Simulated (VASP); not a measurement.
# CrCuO₂: spin-polarised run without U

CrCuO₂, R-3m (no. 166), 8 atoms in the cell. PBE; PAW potentials Cu, Cr_pv, O (PBE set).

Form of DFT+U: none; U: none; Moments started: antiparallel.

## Input

INCAR:
```
PREC = Accurate
ENCUT = 520
EDIFF = 1E-6
NELM = 200
ALGO = Normal
ISMEAR = 0
SIGMA = 0.05
LREAL = False
LASPH = True
LMAXMIX = 4
LORBIT = 11
LWAVE = False
LCHARG = False
GGA = PE
ISPIN = 2
MAGMOM = 0 0 4 -4 0 0 0 0
ISIF = 2
AMIX = 0.2
BMIX = 1E-4
AMIX_MAG = 0.8
BMIX_MAG = 1E-4
```

KPOINTS:
```
k-points
0
Gamma
  8 5 8
```

POSCAR:
```
CrCuO2
1.0
   -2.9734000000      0.0000000000      0.0000000000
    0.0000000000     -5.1500798712      0.0000000000
    1.4867000000      0.8583466452      5.7000000000
Cu Cr O
2 2 4
Direct
    0.5000000000      0.5000000000      0.0000000000
    0.0000000000      0.0000000000      0.0000000000
    0.2500000000      0.7500000000      0.5000000000
    0.7500000000      0.2500000000      0.5000000000
    0.8381200000      0.9460400000      0.6762400000
    0.3381200000      0.4460400000      0.6762400000
    0.6618800000      0.5539600000      0.3237600000
    0.1618800000      0.0539600000      0.3237600000
```

Commands:
```
cat potpaw_PBE.64/Cu/POTCAR potpaw_PBE.64/Cr_pv/POTCAR potpaw_PBE.64/O/POTCAR > POTCAR
mpirun -np 4 vasp_std > vasp.out
```

## Result

- Gap (eV): 1.34
- Largest site moment (muB): 2.74

The moments started antiparallel.

Limits: The cell is the same for all forms and was relaxed for none; one set of starting moments was run, so another spin state or magnetic order may lie lower.

VASP 6.6.1 took 155 s on 4 cores (AMD EPYC 9R45 (Zen 5)), a shared host.
